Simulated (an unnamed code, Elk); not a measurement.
# Do two all-electron codes agree on PbF$_{2}$?

```
Pb F
1.0
     0.00000    2.96985    2.96985
     2.96985    0.00000    2.96985
     2.96985    2.96985    0.00000
Pb F
1 2
Cartesian
  0.0000 0.0000 0.0000
  1.4849 1.4849 1.4849
  4.4548 4.4548 4.4548
```

Atoms are numbered in the order listed.

Conventional cell: a = 5.940 Å, b = 5.940 Å, c = 5.940 Å, α = 90.00°, β = 90.00°, γ = 90.00°. Around Pb (atom 1) lie 8 F at 2.57 Å. Around F (atom 2) lie 4 Pb at 2.57 Å.

The cell is COD entry 9014557, as deposited and not checked against the literature; nothing was relaxed.

Spin–orbit coupling is left out, though it moves levels of the heavy atoms by tenths of an eV or more.

Levels of theory: DFT, PBE, all-electron LAPW, scalar-relativistic (unnamed code); DFT, PBE, all-electron APW+lo, Dirac cores, scalar-relativistic bands (Elk 11.2.3 with local patches).

For LAPW: a Γ-centred 7×7×7 k mesh, Fermi–Dirac smearing of 0.03 eV, basis error target 0.5 meV/atom, no spin polarisation. Elk uses a Γ-centred 7×7×7 k mesh, Fermi–Dirac smearing of 0.0272 eV, R·Kmax = 8 on the mean sphere radius, lmax = 10.

Levels are in eV from the valence-band top of each run, named by the unnamed code's filling and matched by band index.

Give the gap or its absence and band levels at some symmetry points as each program finds them.

Gap: 4.41 eV, indirect from W (0.5, 0.25, 0.75) to X (0.5, 0, 0.5).
```
                                         quantity  unnamed    Elk  difference
                                    band gap (eV)   4.414   4.427      +0.013
third level below zero at U (0.625, 0.250, 0.625)  -1.683  -1.686      -0.003
  highest filled level at U (0.625, 0.250, 0.625)  -0.033  -0.032      +0.001
    lowest empty level at U (0.625, 0.250, 0.625)   5.311   5.324      +0.013
     third empty level at U (0.625, 0.250, 0.625)   7.862   7.881      +0.019
third level below zero at W (0.500, 0.250, 0.750)  -1.592  -1.593      -0.001
    lowest empty level at W (0.500, 0.250, 0.750)   6.046   6.060      +0.014
     third empty level at W (0.500, 0.250, 0.750)   7.476   7.490      +0.014
third level below zero at L (0.500, 0.500, 0.500)  -2.117  -2.119      -0.002
  highest filled level at L (0.500, 0.500, 0.500)  -0.031  -0.031       0.000
    lowest empty level at L (0.500, 0.500, 0.500)   5.023   5.033      +0.010
     third empty level at L (0.500, 0.500, 0.500)   7.647   7.666      +0.019
```

How closely do the listed levels (all under 8 eV) agree, and where least?

On average within 9 meV; the largest difference is 19 meV, for the third empty level at L (0.500, 0.500, 0.500). Mesh, smearing or basis can differ between the runs, so the differences give a measure of numerical error and don't rank the programs.

Wall times with 3 atoms in the input: unnamed code, 24 s on one thread of Arm Neoverse V2. Time covers all that its run computed. Some hosts were shared, so the times are rough. The unnamed code was a development build.
